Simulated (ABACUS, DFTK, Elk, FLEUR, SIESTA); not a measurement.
## Equation of state of MgSe under PBEsol

It takes space group Fm-3m (No. 225, cubic). Conventional cell: a = 5.451 Å, b = 5.451 Å, c = 5.451 Å, α = 90.00°, β = 90.00°, γ = 90.00°. Around Se (site symmetry m-3m) lie 6 Mg at 2.73 Å. Around Mg (site symmetry m-3m) lie 6 Se at 2.73 Å.

The cell was scaled at fixed shape and fractions and run with SIESTA, files PseudoDojo sr-pbesol-0.4.1-standard, DZP (energy shift 0.003 Ry; two zetas on semicore shells); PBEsol, k mesh 8 × 8 × 8 on the cell of 2 atoms, fermi-dirac occupations of 0.05 eV, no spin polarisation, no spin-orbit coupling. Energies are those that the program minimises, any entropy of the smearing included.

```csv
V (Å³/atom),energy over the lowest row (meV/atom)
19.0312,35.61
19.4361,20.52
19.8410,?
20.2460,3.06
20.6509,0.00
21.0558,1.30
21.4607,4.61
```

Fit the third-order Birch-Murnaghan form, give V0, B0 and B′, and predict the energy left open.

With y = (V0/V)^(2/3), E = E0 + (9 V0 B0/16) [(y - 1)³ B′ + (y - 1)² (6 - 4y)]. Least squares through the rows shown give V0 = 20.7728 Å³/atom, E0 = 0.12 meV, B0 = 68.31 GPa (1 eV/Å³ = 160.218 GPa) and B′ = 3.57, with a largest miss of 0.37 meV, so B0 and B′ are loose. At V = 19.8410 the form with these constants gives 9.67 meV; the run gave 9.72 meV an atom. Other set-ups at this level, from all their volumes (Å³/atom, GPa): ABACUS, PseudoDojo NC SR 0.4.1 PBEsol standard, plane waves: V0 20.247, B0 64.76; DFTK, PseudoDojo SR PBEsol 0.4.1 standard (PBEsol): V0 20.248, B0 64.73; Elk, all-electron APW+lo, large basis: V0 20.230, B0 64.8; FLEUR, all-electron, FLAPW: V0 20.229, B0 64.79.

Wall-clock times with 2 atoms in the input, where recorded: PBEsol equation of state in SIESTA, 3 min on one thread. The hosts were shared, so the times are rough.
